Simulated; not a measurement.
# NiS under changes of volume

One of the cells (13.562 Å³/atom); the others are scaled copies at fixed shape and fractional positions:

```
Ni S
1.0
     3.42500    0.00000    0.00000
    -1.71250    2.96614    0.00000
     0.00000    0.00000    5.34000
Ni S
2 2
Cartesian
  0.0000 0.0000 2.6700
  0.0000 0.0000 0.0000
  1.7125 0.9887 4.0050
  0.0000 1.9774 1.3350
```

* Program: an electronic-structure code
* Functional: LDA
* Potentials or basis: all-electron LAPW, scalar-relativistic
* Cutoff: 245 eV (chosen from the basis error)
* Basis error allowed: 0.002 eV/atom
* k mesh: 9 × 9 × 5
* Occupations: fermi-dirac, width 0.05 eV
* Spin: collinear spin, ferromagnetic start
* Starting moments: [1.0, 1.0, 0.0, 0.0] μB

| volume (Å³/atom) | energy over the lowest point (meV/atom) | pressure (GPa) |
| --- | --- | --- |
| 12.749 | 0.00 | -4.4 |
| 13.020 | 10.13 | -7.5 |
| 13.291 | 25.10 | -10.1 |
| 13.562 | ? | ? |
| 13.834 | 67.35 | -14.6 |
| 14.105 | 93.68 | -16.4 |
| 14.376 | 122.95 | -18.1 |

What does the run at 13.562 Å³/atom give?

Energy over the lowest point 44.33 meV/atom; pressure -12.5 GPa.

Worked out: A Birch-Murnaghan fit of order 3 (a polynomial in V^(-2/3)) to the other rows has its minimum at 12.40 Å³/atom, just outside them, with B0 = V·E''(V) = 171 GPa and B' = 4.5 at fixed shape and positions, which overstates the stiffness. It gives 44.29 meV/atom at 13.562 Å³/atom, against the run's 44.33, and -dE/dV = -12.5 GPa, against -12.5.

Energies are extrapolated to zero smearing.

Caveats: the starting moments weren't kept.

Time and hardware: 7 timed runs behind this (LDA single point; inputs of 4 atoms) took 10 to 12 s of wall time each (median 11 s), on 4 threads of Intel Xeon at 2.6 GHz (Ice Lake). Launch command: `dft run input.yaml --threads 4 --pin off --max-ram 12288MiB --backend cpu --events-out ev --progress --plain --runs-dir out`. The hosts were shared, and the program was a development build.
